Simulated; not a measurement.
## Al₆Ru (Cmcm) under several functionals

Plane-wave DFT with scalar-relativistic PAW potentials. The same structure was relaxed (cell and atoms, symmetry kept) in separate runs at each level. Whether it is the stable form of this composition wasn't checked. No spin polarisation.

| level | cutoff (eV) | k mesh | V (Å³/atom) | a (Å) | b (Å) | c (Å) | B0 (GPa) |
| --- | --- | --- | --- | --- | --- | --- | --- |
| r2SCAN | 500 | 8×8×4 | 15.515 | 7.461 | 6.522 | 8.929 | 122 |
| PBEsol | 420 | 8×8×4 | 15.554 | 7.453 | 6.535 | 8.941 | 117 |
| PBE | 420 | 8×8×4 | 15.885 | 7.495 | 6.580 | 9.019 | 110 |

Question: Where does LDA (420 eV, k mesh 8×8×4) fall?

Answer: V (Å³/atom) 15.204, a (Å) 7.391, b (Å) 6.486, c (Å) 8.880. Its volume is the smallest of the set. The usual order of volumes, LDA < PBEsol < PBE, holds here (15.204, 15.554, 15.885 Å³/atom). As a rule LDA overbinds; PBEsol, built on the gradient expansion of slowly varying densities, lies between LDA and PBE; PBE's stronger gradient term for exchange weakens bonds. r2SCAN lies 2.3 % under PBE in volume. B0 goes from 121.7 to 110.5 GPa as the volume grows by 2.4 %; on one curve with B' = 4.2 the volume alone, B ∝ V^(−B'), would give 110.1 GPa, and the rest of the difference is the functional's own stiffness.

Timing: 25 of the runs behind this (inputs of 14 atoms) needed 18 s to 2.6 min of wall time each (median 62 s), on 4 threads of various AMD EPYC and Intel Xeon processors. Of these: PBEsol cell relaxation, 18 s; PBE cell relaxation, 2.6 min. Each time covers all that its run computed. The hosts were shared, so the times are rough. The program was a development build.
